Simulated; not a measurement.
Relaxed (110) slab cut from TaAs$_{2}$ (space group C2/m (No. 12)); the slab's formula is TaAs2, its outer planes As (top) and As (bottom):

```
CELL_PARAMETERS angstrom
5.01810 0.00000 0.00000
-1.36480 6.93640 0.00000
0.00000 0.00000 27.02512
ATOMIC_POSITIONS crystal
As 0.85922 0.84368 0.28228
Ta 0.30670 0.73128 0.30955
As 0.98903 0.39755 0.30169
As 0.50334 0.42662 0.33655
Ta 0.12280 0.09228 0.34801
As 0.59174 0.98616 0.37139
As 0.03760 0.74538 0.39515
Ta 0.50470 0.63845 0.42273
As 0.13773 0.30785 0.42583
As 0.69234 0.33714 0.45861
Ta 0.33083 0.00232 0.46048
As 0.79676 0.89407 0.48847
As 0.24355 0.66371 0.51153
Ta 0.70947 0.55547 0.53952
As 0.34797 0.22065 0.54139
As 0.90257 0.24994 0.57417
Ta 0.53560 0.91934 0.57727
As 0.00270 0.81241 0.60485
As 0.44857 0.57163 0.62861
Ta 0.91750 0.46551 0.65199
As 0.53696 0.13117 0.66345
As 0.05128 0.16024 0.69831
Ta 0.73361 0.82651 0.69045
As 0.18109 0.71411 0.71772
```

Theory: DFT PBE, scalar-relativistic, plane waves, PAW. Cutoff 420 eV; k points 7×5×1 on the computed 24-atom cell (Γ-centred); Gaussian smearing, width 0.10 eV; no spin polarisation. The cell repeats along c with a dipole correction in the vacuum.

The potential is the smooth part; its values at the atoms depend on the PAW datasets.

Q: How does the plane-averaged electrostatic potential energy of an electron run along c, counted from the Fermi level?

A: (z (Å), V (eV)): (2.82, 4.96), (3.10, 4.96), (3.38, 4.96), (3.66, 4.96), (3.94, 4.96), (4.22, 4.96), (4.50, 4.96), (4.79, 4.95), (5.07, 4.94), (5.35, 4.92), (5.63, 4.87), (5.91, 4.77), (6.19, 4.56), (6.47, 4.11), (6.76, 3.10), (7.04, 1.65), (7.32, 0.16), (7.60, -1.66), (7.88, -3.64), (8.16, -5.80), (8.45, -7.27), (8.73, -7.18), (9.01, -6.36), (9.29, -6.36), (9.57, -6.05), (9.85, -4.52), (10.13, -3.03), (10.42, -2.57), (10.70, -3.47), (10.98, -4.93), (11.26, -6.16), (11.54, -6.79), (11.82, -7.37), (12.11, -7.35), (12.39, -6.75), (12.67, -5.98), (12.95, -4.69), (13.23, -3.25), (13.51, -2.44), (13.79, -3.25), (14.08, -4.69), (14.36, -5.98), (14.64, -6.75), (14.92, -7.35), (15.20, -7.37), (15.48, -6.79), (15.76, -6.16), (16.05, -4.93), (16.33, -3.47), (16.61, -2.57), (16.89, -3.03), (17.17, -4.52), (17.45, -6.05), (17.74, -6.36), (18.02, -6.36), (18.30, -7.18), (18.58, -7.27), (18.86, -5.80), (19.14, -3.64), (19.42, -1.66), (19.71, 0.16), (19.99, 1.65), (20.27, 3.10), (20.55, 4.11), (20.83, 4.56), (21.11, 4.77), (21.39, 4.87), (21.68, 4.92), (21.96, 4.94), (22.24, 4.95), (22.52, 4.96), (22.80, 4.96), (23.08, 4.96), (23.37, 4.96), (23.65, 4.96), (23.93, 4.96), (24.21, 4.96)

The vacuum level lies 4.96 eV above the Fermi level.

Spin-orbit coupling is left out, which matters for the bands of heavy elements.

Cost: 1 run of about 2.1 core-hours, on Intel Xeon Processor @ 2.50GHz (Skylake/Cascade Lake) (shared hosts).